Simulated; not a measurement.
TiNi under changes of volume

One of the cells (13.340 Å³/atom); the others are scaled copies at fixed shape and fractional positions:

```
Ni Ti
1.0
     2.98807    0.00000    0.00000
     0.00000    2.98807    0.00000
     0.00000    0.00000    2.98807
Ni Ti
1 1
Direct
  0.00000 0.00000 0.00000
  0.50000 0.50000 0.50000
```

The cell comes from a database or a generator and needn't be the stable form of this composition.

| Quantity | Value |
| --- | --- |
| Program | unnamed code |
| Functional | PBEsol |
| Potentials or basis | built-in PAW |
| Cutoff | 420 eV (not typed: the program's choice for these potentials) |
| k mesh | 9 × 9 × 9 |
| Occupations | fermi-dirac, width 0.05 eV |
| Spin | collinear spin, ferromagnetic start |
| Starting moments | [1.0, 1.0] μB |

| volume (Å³/atom) | energy over the lowest point (meV/atom) | pressure (GPa) |
| --- | --- | --- |
| 12.539 | 13.83 | 8.4 |
| 12.806 | 3.56 | 4.2 |
| 13.073 | 0.00 | 0.4 |
| 13.340 | 2.46 | -3.1 |
| 13.606 | ? | ? |
| 13.873 | 23.09 | -8.9 |
| 14.140 | 40.21 | -11.4 |

Question: What does the run at 13.606 Å³/atom give?

Answer: Energy over the lowest point 10.34 meV/atom; pressure -6.1 GPa.

Worked out: A Birch-Murnaghan fit of order 3 (a polynomial in V^(-2/3)) to the other rows has its minimum at 13.09 Å³/atom with B0 = V·E''(V) = 176 GPa and B' = 4.3. It gives 10.33 meV/atom at 13.606 Å³/atom, against the run's 10.34, and -dE/dV = -6.2 GPa, against -6.1.

Energies are extrapolated to zero smearing.

Caveats: the PAW data sets come from PBE, with cores solved anew for the run's functional, which leaves a small shift of forces and pressure; the starting moments weren't kept.

Time and hardware: 7 timed runs behind this (PBEsol single point; inputs of 2 atoms) needed 1.9 to 2.3 s of wall time each (median 2 s), on 2 threads of Intel Xeon Platinum 8488C (Sapphire Rapids). Launch command: `dft run input.yaml --threads 2 --pin off --max-ram 5632MiB --backend cpu --events-out ev --progress --plain --runs-dir out`. The hosts were shared, so the times are rough. The program was a development build.
